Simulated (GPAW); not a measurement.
W: equation of state with r2SCAN

The system is W.

```
W
1.0
     5.08300    0.00000    0.00000
     0.00000    5.08300    0.00000
     0.00000    0.00000    5.08300
W
8
Direct
  0.50000 0.25000 0.00000
  0.50000 0.75000 0.00000
  0.75000 0.00000 0.50000
  0.25000 0.00000 0.50000
  0.00000 0.50000 0.75000
  0.00000 0.50000 0.25000
  0.50000 0.50000 0.50000
  0.00000 0.00000 0.00000
```

This isn't the form of W at room conditions, which is bcc.

```
Program             : GPAW 26.7.0
Task                : equation of state
Functional          : r2SCAN
Potentials or basis : GPAW PAW data sets (gpaw-data 1.2.1)
Cutoff              : 600 eV
Basis               : pw
k mesh              : 4 × 4 × 4
Occupations         : fermi-dirac, width 0.05 eV
Spin                : no spin polarisation
```

```
Equilibrium volume : 16.15 Å³/atom (rough: see the caveat)
Bulk modulus       : 308 GPa (rough)
```

Energy against volume, from the lowest point:
| volume (Å³/atom) | energy (meV/atom) |
| --- | --- |
| 15.431 | 33.10 |
| 15.759 | 9.29 |
| 16.088 | 0.00 |
| 16.416 | 3.81 |
| 16.744 | 19.45 |
| 17.073 | 45.74 |
| 17.401 | 81.64 |

Run time: 28 min on 1 thread of Arm Neoverse V2, on a shared host, peak memory 1 GiB.

Caveat: the PAW data sets were made with another functional, which shifts forces and pressure a little. The run has no spin-orbit coupling, so splittings on W are missing.
